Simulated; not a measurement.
Straining NbRh

Theory: DFT PBE, scalar-relativistic, plane waves, PAW. (420 eV cutoff, 14×14×12 k-mesh, Gaussian smearing of 0.10 eV, no spin polarisation)

Starting point, cell and atoms relaxed:

```xyz
2
Lattice="2.8630 0.0000 0.0000 0.0000 2.8630 0.0000 0.0000 0.0000 3.8736" Properties=species:S:1:pos:R:3 pbc="T T T"
Nb    0.0000    0.0000    0.0000
Rh    1.4315    1.4315    1.9368
```

Deformation: shear that moves c along a by the strain times its height over the a-b plane, the cell held and the atoms relaxed, all within the symmetry that the strain leaves. Energies are extrapolated to zero smearing.

| strain (%) | ΔE (meV/atom) | a (Å) | b (Å) | c (Å) |
| --- | --- | --- | --- | --- |
| +0.0 | 0.0 | 2.863 | 2.863 | 3.874 |
| +1.5 | 1.1 | 2.863 | 2.863 | 3.874 |
| +3.0 | 4.3 | 2.863 | 2.863 | 3.875 |
| +4.5 | 9.7 | 2.863 | 2.863 | 3.878 |
| +6.0 | 17.5 | 2.863 | 2.863 | 3.881 |
| +9.0 | 40.1 | 2.863 | 2.863 | 3.889 |

(1) What stiffness (1/V) d²E/dε² at zero strain does a cubic fit over all points give?

Results:

(1) A cubic fit gives (1/V) d²E/dε² = 96 GPa at zero strain (the shear constant for this plane and direction).

Cost: 6 of the runs behind this (PBE single point; inputs of 2 atoms) took 5.1 to 5.2 s of wall time each (median 5.1 s), on one thread (processor not recorded). The program was a development build.
